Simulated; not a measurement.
A 12-atom cell of SbO2 (C2/c) from a materials database at its r2SCAN geometry, run in a PAW code at 3 levels of theory. No magnetic order and no zero-point or thermal motion.

The PBE+SOC input:
```yaml
crystal:
  lattice:
    - [6.0626504803, -2.4320384239, 0.0074992055]
    - [6.0626504803, 2.4320384239, 0.0074992055]
    - [-1.3341908644, 0.0, 5.2382077566]
  atoms:
    - { symbol: Sb, position: [0.2875564716, 0.7124435284, 0.25] }
    - { symbol: Sb, position: [0.7124435284, 0.2875564716, 0.75] }
    - { symbol: Sb, position: [0.0, 0.5, 0.5] }
    - { symbol: Sb, position: [0.5, 0.0, 0.0] }
    - { symbol: O, position: [0.3186126393, 0.4938585702, 0.534319696] }
    - { symbol: O, position: [0.5061414298, 0.6813873607, 0.965680304] }
    - { symbol: O, position: [0.6813873607, 0.5061414298, 0.465680304] }
    - { symbol: O, position: [0.4938585702, 0.3186126393, 0.034319696] }
    - { symbol: O, position: [0.75593449, 0.8592633216, 0.3239258711] }
    - { symbol: O, position: [0.1407366784, 0.24406551, 0.1760741289] }
    - { symbol: O, position: [0.24406551, 0.1407366784, 0.6760741289] }
    - { symbol: O, position: [0.8592633216, 0.75593449, 0.8239258711] }
kpoints:
  mp_grid: { grid: [6, 6, 6] }
  band_path:
    path:
      - [0.0, 0.0, 0.0]
      - [-0.2928134683, 0.2928134683, 0.0]
      - [-0.7071865317, -0.2928134683, 0.0]
      - [-0.5, -0.5, 0.0]
      - [-0.5, -0.5, 0.5]
      - [-0.7307757196, -0.2692242804, 0.5]
      - [-0.2692242804, 0.2692242804, 0.5]
      - [0.0, 0.0, 0.5]
      - [-0.5, 0.0, 0.5]
      - [0.09375, 0.09375, 0.114583]
      - [0.307292, 0.307292, 0.03125]
      - [0.1666666667, 0.1666666667, 0.1666666667]
    npoints: 1
hamiltonian:
  xc: pbe
scf:
  occupations: { method: fixed }
  n_extra_bands: 14
magnetization:
  noncollinear: true
  spin_orbit: true
output:
  forces: true
  stress: true
  eigenvalues: true
```

Main results, then, where recorded, the levels near the gap in eV from the Fermi energy (columns number the bands from 0), one row a point of the path (Γ, C, C₂, Y₂, M₂, D, D₂, A, L₂, (0.094, 0.094, 0.115), (0.307, 0.307, 0.031), (1/6, 1/6, 1/6)):
```
Crystal: 12 atoms, lattice volume = 154.519 Å³
Symmetry: 4 space group operations + 4 with time reversal
Magnetic group: BNS 15.86 (UNI 93)
```
```
Basis set: ecut = 420 eV, 3007 PW (Γ)
Bands: 122, of which v1, the nominal top of the filled ones, is band 108 counted from 1 (107 counted from 0)
k-points: 68 of 216
Free energy (F): -30482.729250 eV
Fermi energy:    9.371789 eV
--- Forces (eV/Å), atoms counted from 1 ---
  atom   1  Sb      0.00000      0.64935      0.00000
  atom   2  Sb      0.00000    -0.64935      0.00000
  atom   3  Sb      0.00000      0.00000      0.00000
  atom   4  Sb      0.00000      0.00000      0.00000
  atom   5  O       0.07843      0.09963    -0.03243
  atom   6  O     -0.07843      0.09963      0.03243
  atom   7  O     -0.07843    -0.09963      0.03243
  atom   8  O       0.07843    -0.09963    -0.03243
  atom   9  O       0.35715      0.10435      0.19226
  atom  10  O     -0.35715      0.10435    -0.19226
  atom  11  O     -0.35715    -0.10435    -0.19226
  atom  12  O       0.35715    -0.10435      0.19226
--- Stress (GPa, compression-positive) ---
        6.825897       0.000000      -0.182765
        0.000000       7.178251       0.000000
       -0.182765       0.000000       7.597038
  P = ⅓ Tr σ = 7.2004 GPa (72.004 kbar)
```

The PBE+SOC gap is indirect, 2.36 eV (k = (0.094, 0.094, 0.115) to k = (0.307, 0.307, 0.031)), below the direct gap of 2.46 eV at k = (0.094, 0.094, 0.115).

r2SCAN. Against the first input these blocks differ (the band path and keys that only write files left aside):
```yaml
hamiltonian:
  xc: r2scan
scf:
  occupations: { method: fixed }
  n_extra_bands: 7
```
(magnetization left out)

```
Basis set: ecut = 500 eV, 3943 PW (Γ)
Bands: 61, of which v1, the nominal top of the filled ones, is band 54 counted from 1 (53 counted from 0)
k-points: 68 of 216
Free energy (F): -30542.346415 eV
Fermi energy:    9.086347 eV
--- Forces (eV/Å), atoms counted from 1 ---
  atom   1  Sb      0.00000      0.00287      0.00000
  atom   2  Sb      0.00000    -0.00287      0.00000
  atom   3  Sb      0.00000      0.00000      0.00000
  atom   4  Sb      0.00000      0.00000      0.00000
  atom   5  O     -0.00145    -0.00045    -0.00006
  atom   6  O       0.00145    -0.00045      0.00006
  atom   7  O       0.00145      0.00045      0.00006
  atom   8  O     -0.00145      0.00045    -0.00006
  atom   9  O     -0.00020      0.00051      0.00024
  atom  10  O       0.00020      0.00051    -0.00024
  atom  11  O       0.00020    -0.00051    -0.00024
  atom  12  O     -0.00020    -0.00051      0.00024
--- Stress (GPa, compression-positive) ---
        0.023975       0.000000      -0.003609
        0.000000       0.020728       0.000000
       -0.003544       0.000000       0.021886
  P = ⅓ Tr σ = 0.0222 GPa (0.222 kbar)
```
```tsv
band_49	band_50	band_51	band_52	band_53	band_54	band_55	band_56
-1.389	-1.326	-1.080	-0.439	0.000	3.005	4.483	4.602
-1.348	-1.106	-0.864	-0.815	-0.149	3.730	4.685	4.709
-1.348	-1.106	-0.864	-0.815	-0.149	3.730	4.685	4.709
-1.214	-1.145	-0.663	-0.533	-0.293	2.846	4.085	4.848
-1.798	-1.108	-1.108	-0.496	-0.496	4.889	4.889	5.335
-1.455	-1.031	-1.031	-0.513	-0.513	4.523	4.523	5.529
-1.455	-1.031	-1.031	-0.513	-0.513	4.523	4.523	5.529
-1.635	-1.046	-1.046	-0.576	-0.576	3.986	3.986	5.444
-1.459	-1.117	-0.977	-0.567	-0.435	4.194	5.101	5.419
-1.386	-1.222	-1.090	-0.473	0.015	2.942	4.328	4.759
-1.242	-1.124	-0.897	-0.480	-0.165	2.834	4.175	4.710
-1.297	-1.180	-1.063	-0.518	-0.023	2.951	4.238	4.842
```

With r2SCAN the valence top lies at k = (0.094, 0.094, 0.115) and the conduction bottom at k = (0.307, 0.307, 0.031), 2.82 eV higher; the smallest vertical gap, at k = (0.094, 0.094, 0.115), is 2.93 eV. The mean stress is close to zero (0.02 GPa).

**Question.** In the first input these blocks are replaced (the band path and keys that only write files left aside):
```yaml
kpoints:
  mp_grid: { grid: [4, 4, 4] }
hamiltonian:
  xc: hse06
scf:
  occupations: { method: fixed }
  n_extra_bands: 7
```
(magnetization left out)
What comes out?

**Answer.**
```
Basis set: ecut = 420 eV, 3007 PW (Γ)
Bands: 61, of which v1, the nominal top of the filled ones, is band 54 counted from 1 (53 counted from 0)
k-points: 24 of 64
Exchange kernel: α = 0.2500, screened, ω = 0.2079 Å⁻¹, Wigner–Seitz truncation, v(0) = 1045.9774 eV·Å³, q-mesh 4×4×4
hybrid outer 1: dexx = +5.304e-2 eV, tail = 3.51e-4 eV
hybrid outer 2: dexx = +5.484e-6 eV, tail = 9.35e-8 eV, Δε = 2.85e-3 eV, ΔF = 1.19e-2 eV/Å
hybrid outer 3: dexx = +3.543e-9 eV, tail = 1.64e-9 eV, Δε = 8.22e-5 eV, ΔF = 1.89e-4 eV/Å
Free energy (F): -30488.361964 eV
Fermi energy:    8.597020 eV
--- Forces (eV/Å), atoms counted from 1 ---
  atom   1  Sb      0.00000    -0.27204      0.00000
  atom   2  Sb      0.00000      0.27204      0.00000
  atom   3  Sb      0.00000      0.00000      0.00000
  atom   4  Sb      0.00000      0.00000      0.00000
  atom   5  O     -0.02566    -0.01648    -0.00212
  atom   6  O       0.02566    -0.01648      0.00212
  atom   7  O       0.02566      0.01648      0.00212
  atom   8  O     -0.02566      0.01648    -0.00212
  atom   9  O     -0.08260    -0.07325    -0.07290
  atom  10  O       0.08260    -0.07325      0.07290
  atom  11  O       0.08260      0.07325      0.07290
  atom  12  O     -0.08260      0.07325    -0.07290
--- Stress (GPa, compression-positive) ---
       -1.601248       0.000000       0.050942
        0.000000      -1.394771       0.000000
        0.050942       0.000000      -1.550506
  P = ⅓ Tr σ = -1.5155 GPa (-15.155 kbar)
```
```tsv
band_49	band_50	band_51	band_52	band_53	band_54	band_55	band_56
-1.736	-1.673	-1.430	-0.793	0.000	3.696	5.217	5.325
-1.692	-1.350	-1.180	-1.075	-0.194	4.477	5.388	5.505
-1.692	-1.350	-1.180	-1.075	-0.194	4.477	5.388	5.505
-1.568	-1.487	-0.885	-0.817	-0.257	3.533	4.784	5.623
-2.137	-1.453	-1.453	-0.621	-0.621	5.689	5.689	6.168
-1.845	-1.363	-1.363	-0.592	-0.592	5.270	5.270	6.337
-1.845	-1.363	-1.363	-0.592	-0.592	5.270	5.270	6.337
-1.997	-1.348	-1.348	-0.706	-0.706	4.736	4.736	6.241
-1.859	-1.433	-1.313	-0.671	-0.508	4.944	5.807	6.281
-1.711	-1.576	-1.397	-0.825	0.011	3.634	5.048	5.493
-1.591	-1.466	-1.117	-0.807	-0.145	3.523	4.881	5.448
-1.632	-1.529	-1.305	-0.862	-0.028	3.650	4.951	5.578
```
The HSE06 gap is indirect, 3.51 eV (k = (0.094, 0.094, 0.115) to k = (0.307, 0.307, 0.031)), below the direct gap of 3.62 eV at k = (0.094, 0.094, 0.115). The mean pressure at these positions is -1.5 GPa, compression counted positive. The stress of a hybrid is loosely converged here.

The hybrids run on coarser meshes, which limits their stresses and small splittings of levels.

Totals of different functionals, or with and without spin-orbit coupling, can't be compared.

Only the levels marked +SOC include spin-orbit coupling.

The meshes of the hybrids are coarse, so their gaps aren't converged to the digits shown.

Timing: 6 timed runs behind this (inputs of 12 atoms) needed 20 s to 2.5 min of wall time each (median 60 s), on one NVIDIA H100 GPU, with 2 threads of AMD EPYC 7R13 (Zen 3). Of these: PBE band structure, 20 s; r2SCAN single point, 25 s; r2SCAN relaxation, 81 s; HSE06 single point, 2.1 min; PBE relaxation, 2.5 min. This isn't a like-for-like benchmark. The hosts were shared with other jobs. The program was a development build.
